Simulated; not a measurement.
LiCd (space group Fd-3m) relaxed with several functionals (plane waves to 420 eV, scalar-relativistic PAW, no spin-orbit coupling, symmetry kept). The database cell has 18.50 Å³/atom; its temperature or method isn't stated, so the comparison with it is no error of the functional. No moments.

```csv
functional,conventional cell,V (Å³/atom),against the database cell (%),gap on mesh (eV),largest moment (μB)
PBE,"a = 6.733 Å, b = 6.733 Å, c = 6.733 Å, α = 90.00°, β = 90.00°, γ = 90.00°",19.07,3.1,0.00,0.00
PBEsol,"a = 6.601 Å, b = 6.601 Å, c = 6.601 Å, α = 90.00°, β = 90.00°, γ = 90.00°",17.98,-2.8,0.00,0.00
PBE+D3(BJ),"a = 6.566 Å, b = 6.566 Å, c = 6.566 Å, α = 90.00°, β = 90.00°, γ = 90.00°",17.69,-4.4,0.00,0.00
```

Cost: 3 of the runs behind this (inputs of 4 atoms) took 37 to 64 s of wall time each, on one thread of Intel Xeon Platinum 8259CL (Skylake/Cascade Lake). The hosts were shared with other jobs. The program was a development build.
